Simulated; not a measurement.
Suppose AlCu3 takes space group P6/mmm (No. 191), with Al on 1a; Cu on 3f.

All numbers below come from DFT PBE, scalar-relativistic, plane waves, PAW. Cutoff 420 eV, Γ-centred mesh, Gaussian smearing, no spin polarisation.

Energies over the elements count from the elements' standard structures at the same level, with no fitted energy shifts.

**Question.** Give the relaxed lattice parameters and positions.

**Answer.**

Space group P6/mmm (No. 191). a = 5.028 Å, b = 5.028 Å, c = 2.595 Å, α = 90.00°, β = 90.00°, γ = 120.00°
| atom | site | symmetry | x | y | z |
| --- | --- | --- | --- | --- | --- |
| Al | 1a | 6/mmm | 0.0000 | 0.0000 | 0.0000 |
| Cu | 3f | mmm | 0.5000 | 0.0000 | 0.0000 |

Around Al lie 6 Cu at 2.51 Å and 2 Al at 2.59 Å; Cu is surrounded by 2 Al at 2.51 Å and 6 Cu at 2.51–2.59 Å. Another local minimum with the same sites may exist.

**Question.** And its energy and gap?

**Answer.** The energy over the elements is +0.20 eV/atom and the gap on the 12×12×18 mesh of the 4-atom cell is 0 eV (a metal). It can't be a ground state, since the elements alone are lower.

The last run used Gaussian smearing of 0.10 eV. A structure relaxed within its symmetry needn't be a true minimum. Another cell of AlCu3 relaxed alike, in Pmmn (a Materials Project cell), lies 0.39 eV/atom lower, so this cell isn't the stable form at this level.

Wall time of the runs, where recorded: PBE single point (4 atoms), 3.1 s; PBE cell relaxation (4 runs, 4 to 8 atoms), 13 s to 8.5 min each. They ran on one thread of Intel Xeon Platinum 8259CL (Skylake/Cascade Lake). Each time covers all that its run computed. The hosts were shared, so the times are rough. The program was a development build.
